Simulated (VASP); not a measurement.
Set up this calculation in VASP 6.6.1, as the native input.

```yaml
Task: single point
Functional: PBE
Potentials_or_basis: VASP PAW PBE potentials, release 64 (Cu_GW, Ca_sv_GW, F_GW)
Cutoff: 550 eV
k_mesh: 7 × 7 × 7
Occupations: gaussian, width 0.05 eV
Spin: no spin polarisation
Further_INCAR_settings: ALGO = Normal; EDIFF = 1e-06
```

The structure of CaCuF4 lies in POSCAR:

```
CaCuF4
6.4095
   -0.419455495748      0.419455495748      0.805054996490
    0.419455495748     -0.419455495748      0.805054996490
    0.419455495748      0.419455495748     -0.805054996490
Cu Ca F
2 2 8
Direct
    0.0000000000      0.5000000000      0.5000000000
    0.5000000000      0.0000000000      0.5000000000
    0.7500000000      0.7500000000      0.0000000000
    0.2500000000      0.2500000000      0.0000000000
    0.5476000000      0.0476000000      0.8514000000
    0.0476000000      0.1962000000      0.5000000000
    0.1962000000      0.6962000000      0.1486000000
    0.6962000000      0.5476000000      0.5000000000
    0.9524000000      0.8038000000      0.5000000000
    0.4524000000      0.9524000000      0.1486000000
    0.3038000000      0.4524000000      0.5000000000
    0.8038000000      0.3038000000      0.8514000000
```

These files were run (other wordings do the same):

INCAR

```
SYSTEM = CaCuF4
ALGO = Normal ; EDIFF = 1E-6
ENCUT = 550 ; GGA = PE
ISIF = 2 ; ISMEAR = 0
LASPH = .TRUE. ; LCHARG = .FALSE.
LREAL = .FALSE. ; LWAVE = .FALSE.
NELM = 60 ; PREC = Accurate
SIGMA = 0.05
```

KPOINTS

```
k-points
0
G
  7 7 7
  0 0 0
```

Potentials or basis: VASP PAW PBE potentials, release 64 (Cu_GW, Ca_sv_GW, F_GW).

Run with:

```bash
$ cat potpaw_PBE.64/Cu_GW/POTCAR potpaw_PBE.64/Ca_sv_GW/POTCAR potpaw_PBE.64/F_GW/POTCAR > POTCAR
$ mpirun -np 1 vasp_std > vasp.out
```

It gave:

```
Largest force          : 0.445 eV/Å
Band gap on the k mesh : none (metal or under the smearing width)
```

Caveat: the run has no spin polarisation; semilocal functionals often make such compounds metallic where correlation or magnetic order opens a gap, which also shifts bond lengths.

It took 8.8 min on 1 thread of Intel(R) Xeon(R) Platinum 8375C CPU @ 2.90GHz (Ice Lake), with other jobs on the host, peak memory 0.55 GiB.
